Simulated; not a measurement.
# BaF2 (Fm-3m): phonon calculation by finite displacements in Python

Wanted for BaF2 (Fm-3m): a phonon calculation by finite displacements.

All numbers are computed with an electronic-structure code through its Python package. Level of theory: DFT PBE, plane waves, PAW.

**The experiment to reproduce.**

EXAFS at the Ba L₃ edge on powdered undoped crystal at 300 K gives Ba–F 2.685 Å, Ba–Ba 4.384 Å and third-shell Ba–F 5.141 Å, each ± 0.014 Å and identical to the crystallographic distance tabulated beside it [1]. Thermal expansion and zero-point motion lengthen these distances by roughly 0.4% over a static lattice, or about 0.01 Å in the first shell and 0.02 Å in the third.

In the crossluminescence excitation spectrum of a cleaved single crystal at 300 K, transitions from the Ba 5p core band to the conduction band set in at 18.1 eV [1]. This is not the fundamental gap, which opens from the F 2p states. Spin-orbit splitting raises the upper 5p level, lowering the onset by roughly 0.7 eV relative to a calculation without it; electron–hole attraction lowers it further.

Far-infrared spectra of films on a (111) BaF₂ substrate show the substrate phonon at 186 cm⁻¹ [2], where the transverse optical mode is usually found.

Ellipsometry of an evaporated film about 660 Å thick on chromium gives a best-fit index of 1.456 ± 0.002 at the mercury green line [3], lower than the index of the bulk crystal by roughly 0.02.

Sources

[1] "Effect of local environment on crossluminescence kinetics in SrF2:Ba and CaF2:Ba solid solutions" (2015, arXiv:1506.02325)
[2] "Interband absorption edge in topological insulators Bi$_2$(Te$_{1-x}$Se$_x$)$_3$" (2017, arXiv:1711.08177)
[3] "Treasure of the Past VII: Measurement of the Thickness and Refractive Index of Very Thin Films and the Optical Properties of Surfaces by Ellipsometry" (2001, doi:10.6028/jres.106.025)

The values used for the comparison:

A printed reference work (monograph) reports, for a bulk crystal of BaF2: band gap 9.1 eV.

How close the calculation comes is told at the end.

### 1 Starting point

It takes space group Fm-3m (No. 225, cubic). The conventional cell has a = 6.200 Å, b = 6.200 Å, c = 6.200 Å, α = 90.00°, β = 90.00°, γ = 90.00°. Ba (site symmetry m-3m) is surrounded by 8 F at 2.68 Å. F (site symmetry -43m) has 4 Ba at 2.68 Å as nearest neighbours.

The script holds or builds the structure itself.

### 2 The code

baf2_phonons.py

```python
# -*- coding: utf-8 -*-
"""Phonons of BaF2 by finite displacements."""

from pathlib import Path
import warnings

import dft as az
import numpy as np

SMEARING = "fixed"
KGRID = (5, 5, 5)

warnings.simplefilter("ignore", az.DeckWarning)

vectors = np.array([
    [0.0, 3.10005, 3.10005],
    [3.10005, 0.0, 3.10005],
    [3.10005, 3.10005, 0.0],
])
xtal = (
    az.Lattice.of(vectors)
    .atom("Ba", [0.0, 0.0, 0.0])
    .atom("F", [0.25, 0.25, 0.25])
    .atom("F", [0.75, 0.75, 0.75])
)

# the cell itself: zone-centre modes alone
calculation = xtal.calculation()
calculation = calculation.pseudopotentials("paw")
calculation = calculation.occupations(SMEARING)
calculation = calculation.kpoints(*KGRID)
calculation = calculation.phonons("fd", supercell=1, amplitude=0.015)
outcome = calculation.run(runs_dir="phonon_runs")
folder = Path(outcome.output_folder) / "results"
ph = outcome.phonons

for mode, w in enumerate(ph.gamma_omega_inv_cm, start=1):
    print(f"Gamma mode {mode:2d}: {w:8.1f} 1/cm  {w / 33.35641:7.3f} THz")
print(f"{ph.n_members} displaced supercells, sum-rule residual {ph.asr_residual_pre_ev_ang2:.1e} eV/A^2")
optical = np.sort(ph.gamma_omega_inv_cm)
print("imaginary modes at Gamma:", int((optical < -10).sum()), "- highest mode", round(float(optical[-1]), 1), "1/cm")
```

### 3 The input behind the calls

The package turns the script's settings into the engine's input:

```yaml
crystal:
  lattice:
    - [0.0, 3.10005, 3.10005]
    - [3.10005, 0.0, 3.10005]
    - [3.10005, 3.10005, 0.0]
  atoms:
    - { symbol: Ba, position: [0.0, 0.0, 0.0] }
    - { symbol: F, position: [0.25, 0.25, 0.25] }
    - { symbol: F, position: [0.75, 0.75, 0.75] }
kpoints:
  mp_grid:
    grid: [5, 5, 5]
hamiltonian:
  pseudopotentials:
    kind: paw
scf:
  occupations:
    method: fixed
phonons:
  method: fd
  supercell: [1, 1, 1]
  amplitude: 0.015
```

### 4 Running it

Started as:

```sh
python baf2_phonons.py
```

Log:

```text
Gamma mode  1:      0.0 1/cm    0.000 THz
Gamma mode  2:      0.0 1/cm    0.000 THz
Gamma mode  3:      0.0 1/cm    0.000 THz
Gamma mode  4:    174.7 1/cm    5.238 THz
Gamma mode  5:    174.7 1/cm    5.238 THz
Gamma mode  6:    174.7 1/cm    5.238 THz
Gamma mode  7:    238.2 1/cm    7.142 THz
Gamma mode  8:    238.2 1/cm    7.142 THz
Gamma mode  9:    238.2 1/cm    7.142 THz
2 displaced supercells, sum-rule residual 3.7e-04 eV/A^2
imaginary modes at Gamma: 0 - highest mode 238.2 1/cm
```

It took 4.4 s on 1 thread of Arm Neoverse V2, shared host; peak memory 0.41 GiB.

### 5 What the engine kept of the run

From the engine's report, whether the script printed it or not:

```
                                                                  item        value
                                                     SCF cycles in all           23
                                                       k-points solved           10
                                                           plane waves         1211
                                                                 bands           16
                                                     valence electrons           24
                                                      free energy (eV)  -7572.40435
                                                      Fermi level (eV)        3.126
lowest empty less highest filled level on the mesh, by band count (eV)        6.834
```

### 6 The modes

Frequencies in cm⁻¹ (negative: imaginary):

| q | frequencies |
| --- | --- |
| 0.000 0.000 0.000 | 0 0 0 175 175 175 238 238 238 |

### 7 Results

```
                       quantity                               value
                    free energy  -7572.4044 eV (-2524.1348 eV/atom)
                gap on the mesh                             6.83 eV
                  largest force                          0.000 eV/Å
              highest frequency                            238 cm⁻¹
imaginary modes at these points                                none
```

In words: The long-range field of a polar crystal is left out, so longitudinal optical modes near Γ lie too low. No mode at these points is imaginary. Only Γ was computed, so instabilities elsewhere in the zone are untested. The highest lies at 238 cm⁻¹ (7.1 THz). On the mesh the gap is 6.83 eV; the true edges may lie between its points. Measured gap of BaF2: 9.1 eV (a printed reference work (monograph)). This calculation gives 6.83 eV (-24.9 %). Semilocal functionals underestimate gaps, which is the main cause of such a shortfall; excitons and temperature, left out, lower measured gaps and so can't explain it. Spin-orbit coupling is left out, which matters for the heavy elements here. All forces vanish by symmetry. Notes:
- The cell isn't relaxed first, so the values belong to this volume.
- No functional is typed, so the default, PBE, holds.
- No non-analytic term is added, so at the zone centre the longitudinal optical modes of a polar crystal aren't split off.
- The structure is a deposited one; the phase is the one named, whichever is stable at ambient conditions.
- The structure is taken as given and the supercell is small; imaginary modes can come from an unrelaxed or unstable start.
